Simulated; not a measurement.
# MoIr: properties at the relaxed cell

One table from this session's results is given with a row withheld; the runs are named, their logs left out.

Computed with an electronic-structure code (DFT r2SCAN, scalar-relativistic, plane waves, PAW, unless a step's input says otherwise).

**The starting structure**

It takes space group Pmma (No. 51, orthorhombic). Conventional cell: a = 4.433 Å, b = 2.758 Å, c = 4.819 Å, α = 90.00°, β = 90.00°, γ = 90.00°. Around Mo (site symmetry mm2) lie 8 Ir at 2.71 to 2.80 Å and 4 Mo at 2.76 Å. Ir (site symmetry mm2) has 8 Mo at 2.71 to 2.80 Å and 4 Ir at 2.76 to 2.79 Å as nearest neighbours.

Coordinates:

```cif
data_structure
_symmetry_space_group_name_H-M 'P 1'
_symmetry_Int_Tables_number 1
_cell_length_a 4.4325
_cell_length_b 2.7577
_cell_length_c 4.8191
_cell_angle_alpha 90.000
_cell_angle_beta 90.000
_cell_angle_gamma 90.000
_cell_volume 58.91
loop_
_atom_site_label
_atom_site_type_symbol
_atom_site_fract_x
_atom_site_fract_y
_atom_site_fract_z
_atom_site_occupancy
Mo1 Mo 0.25000 0.00000 0.17048 1
Mo2 Mo 0.75000 0.00000 0.82952 1
Ir1 Ir 0.25000 0.50000 0.67546 1
Ir2 Ir 0.75000 0.50000 0.32454 1
```

This cell was relaxed beforehand with the same method: volume 14.73 Å³/atom, gap on the mesh none (metal).

Set-up of the first run:

Input file input.yaml:

```yaml
crystal:
  lattice:
    - [4.3877628267, 0.0, 0.0]
    - [0.0, 2.7298197905, 0.0]
    - [0.0, 0.0, 4.7703782271]
  atoms:
    - { symbol: Mo, position: [0.25, 0.0, 0.1704833146] }
    - { symbol: Mo, position: [0.75, 0.0, 0.8295166854] }
    - { symbol: Ir, position: [0.25, 0.5, 0.6754638559] }
    - { symbol: Ir, position: [0.75, 0.5, 0.3245361441] }
basis:
  ecutwfc: 500
kpoints:
  mp_grid: { grid: [10, 16, 10] }
hamiltonian:
  xc: r2scan
scf:
  occupations: { method: gaussian, width: 0.1 }
output:
  forces: true
  stress: true
  eigenvalues: true
relax:
  adjacent_minimum: "off"
  f_tol: 0.01
  max_steps: 30
  cell: { stress_tol: 0.1, fix: [volume] }
```

Steps of the session up to this table: The cell scaled to 0.97 of its volume; Volume × 1.03; Point at V/V0 = 0.94; Point at V/V0 = 1.06.

One table of the session follows, with a row left open; its other results are not shown here.

It belongs to the step «Energy against volume». 

```
volume (Å³/atom)  energy above the lowest point (meV/atom)  pressure (GPa)
          13.843                                      61.3           23.58
          14.285                                         ?               ?
          14.726                                       0.0           -0.01
          15.168                                      13.0           -9.13
          15.610                                      49.1          -16.80
```

Q: Estimate the row for volume (Å³/atom) = 14.285 from the others.

Worked estimate for «energy above the lowest point (meV/atom)». A straight line through the neighbours (13.843, 61.3) and (14.726, 0.0) gives 61.3 + (0.0 − 61.3) × (14.285 − 13.843) / (14.726 − 13.843) = 30.6; a parabola fitted to 3 rows on both sides gives 16.1.

As computed: energy above the lowest point (meV/atom): 14.4; pressure (GPa): 10.80. In «energy above the lowest point (meV/atom)» the line misses by +16.2 and the parabola by +1.7.

Wall times with 4 atoms in the input, where recorded: r2SCAN fixed-volume relaxation (4 runs), 2.7 to 3.3 min each; r2SCAN cell relaxation, 6 min. They ran on one thread (processor not recorded). Each time covers all that its run computed. The program was a development build.
